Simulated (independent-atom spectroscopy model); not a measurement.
**Ion backscattering of YGeAu**

Material: YGeAu, density 9.677 g/cm³ (from a cell in the Crystallography Open Database). Simulated ion backscattering from a thin film (Rutherford cross sections with L'Ecuyer screening, mean atomic weights, no energy loss or resonances); ideal resolution, and atoms about as light as the ion give no peak.

Conditions: 0.3 MeV ¹H ions, scattering angle 160°.

```tsv
energy (keV)	assignment	relative intensity	kinematic factor	cross section (b/sr)
284.3	Ge	17.1	0.9476	15.4
287.1	Y	25.2	0.9570	22.8
294.1	Au	100.0	0.9804	90.2
```
